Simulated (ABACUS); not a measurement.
SiRu:

```
CELL_PARAMETERS angstrom
2.91612 0.00000 0.00000
0.00000 2.91612 0.00000
0.00000 0.00000 2.91612
ATOMIC_POSITIONS crystal
Ru 0.00000 0.00000 0.00000
Si 0.50000 0.50000 0.50000
```

The cell comes from a database or a generator and needn't be the stable form of this composition.

```yaml
Program: ABACUS 3.10.1
Task: single point
Functional: PBE
Potentials_or_basis: PseudoDojo NC SR 0.4.1 PBE standard
Cutoff: 1143 eV
Density_cutoff: 4572 eV
Basis: plane waves
k_mesh: 9 × 9 × 9
Occupations: fermi-dirac, width 0.05 eV
Spin: no spin polarisation
```

On this cell: pressure 6.0 GPa; largest force zero by symmetry; band gap on the k mesh none (metal or under the smearing width).

The same run follows on a disturbed copy (atoms moved at random, drawn with an rms of 0.05 Å):

```
Ru Si
1.0
     2.91612    0.00000    0.00000
     0.00000    2.91612    0.00000
     0.00000    0.00000    2.91612
Ru Si
1 1
Cartesian
  -0.0197 -0.0371 -0.0219
  1.4469 1.4952 1.4865
```

**Question.** What changes?

**Answer.** The energy (extrapolated to zero smearing) moves by +10.5 meV/atom; pressure 6.7 GPa; largest force 0.470 eV/Å; band gap on the k mesh none (metal or under the smearing width).

Forces in eV/Å, atoms in the order of the input:
```
Ru   0.045  0.386  0.264
Si  -0.045 -0.386 -0.264
```

Stress tensor (GPa, compression positive):
```
6.83 0.17 0.12
0.17 6.64 1.00
0.12 1.00 6.75
```

Time and hardware: of two timed runs behind this (PBE single point; inputs of 2 atoms), the shorter took 3.8 s of wall time and the longer 32 s, on 4 MPI ranks of Intel Xeon Platinum 8581C (Emerald Rapids). Launch command: `OMP_NUM_THREADS=1 mpirun -np 4 abacus > log`. The hosts were shared with other jobs.
